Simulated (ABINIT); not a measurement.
BaO2 in ABINIT: the effect of functional

BaO2:

```xyz
3
Lattice="-1.9008 1.9008 3.3893 1.9008 -1.9008 3.3893 1.9008 1.9008 -3.3893" Properties=species:S:1:pos:R:3 pbc="T T T"
Ba    0.0000    0.0000    0.0000
O     0.0000    0.0000    4.1302
O     0.0000    0.0000    2.6484
```

Alike in all runs:

| Property | Result |
| --- | --- |
| Program | ABINIT 10.8.3 (patched build) |
| Task | band structure |
| k mesh | 10 × 10 × 10 |
| Occupations | fermi-dirac, width 0.05 eV |
| Spin | no spin polarisation |

```csv
functional,potentials or basis,cutoff,gap on the mesh (eV),pressure (GPa),largest force (eV/Å)
r2SCAN,JTH PAW PBE v2.0,762 eV,?,?,?
LDA,JTH PAW LDA v2.0,626 eV,1.96,-3.7,0.55
PBEsol,JTH PAW PBE v2.0,626 eV,2.01,-0.3,0.25
```

Problem. What does the run with functional r2SCAN give?

Solution. gap on the mesh 2.60 eV; pressure 2.2 GPa; largest force 0.14 eV/Å.

Caveats: this set's barium file shifts pressures by 1.5 GPa and gaps by 0.1 eV against other sets; spin-orbit coupling is left out, which moves the levels of the heavy elements; the atomic spheres overlap; the PAW data sets were made with another functional, which shifts forces and pressure a little (some runs).

Wall times with 3 atoms in the input: LDA band structure, 2.5 min on one thread of Arm Neoverse V2; PBEsol band structure, 2.7 min on one thread of Arm Neoverse V2; r2SCAN band structure, 8.1 min on one thread of Intel Xeon 6975P-C (Granite Rapids). The times give a sense of scale, and aren't a controlled comparison. The hosts were shared with other jobs.
